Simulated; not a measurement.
CsFe2As2:

```
CELL_PARAMETERS angstrom
-1.83584 1.83584 8.00644
1.83584 -1.83584 8.00644
1.83584 1.83584 -8.00644
ATOMIC_POSITIONS crystal
Cs 0.00000 0.00000 0.00000
As 0.34437 0.34437 0.00000
As 0.65563 0.65563 0.00000
Fe 0.25000 0.75000 0.50000
Fe 0.75000 0.25000 0.50000
```

The cell is a database's computed one.

Base run:

```yaml
Program: an electronic-structure code
Functional: PBE
Potentials_or_basis: built-in PAW
Cutoff: "420 eV (not typed: the program's choice for these potentials)"
k_mesh: 9 × 9 × 9
Occupations: fermi-dirac, width 0.05 eV
Spin: collinear spin, ferromagnetic start
Starting_moments: "[0.0, 0.0, 0.0, 1.5, 1.5] μB"
Fixed_moment: 3 μB
```

Its results: pressure 1.3 GPa; site moments Cs +0.00; As -0.07; Fe +1.56 μB; largest force 0.123 eV/Å.

Question: After a change of settings the same cell gave: pressure 7.8 GPa; site moments Cs +0.06; As +0.04; Fe +2.63 μB; largest force 0.974 eV/Å. Which change was it?
A. fixed moment from 3 μB to 7.5 μB; moments at the start from [0.0, 0.0, 0.0, 1.5, 1.5] to [0.0, 0.0, 0.0, 3.75, 3.75]
B. fixed moment from 3 μB to 4.5 μB; moments at the start from [0.0, 0.0, 0.0, 1.5, 1.5] to [0.0, 0.0, 0.0, 2.25, 2.25]
C. fixed moment from 3 μB to 12 μB; moments at the start from [0.0, 0.0, 0.0, 1.5, 1.5] to [0.0, 0.0, 0.0, 6.0, 6.0]
D. fixed moment from 3 μB to 6 μB; moments at the start from [0.0, 0.0, 0.0, 1.5, 1.5] to [0.0, 0.0, 0.0, 3.0, 3.0]

Answer: D.

Caveats: the total moment is fixed, so each spin has its own Fermi level; only a ferromagnetic start was run, and an antiferromagnetic order may lie lower in energy; the thresholds are loose for stress.

Run times: 7 timed runs behind this (PBE single point; inputs of 5 atoms) needed 29 to 50 s of wall time each (median 32 s), on 2 threads of Arm Neoverse V1. Launch command: `dft run input.yaml --threads 2 --pin off --max-ram 5632MiB --backend cpu --events-out ev --progress --plain --runs-dir out`. The hosts were shared, and the program was a development build.
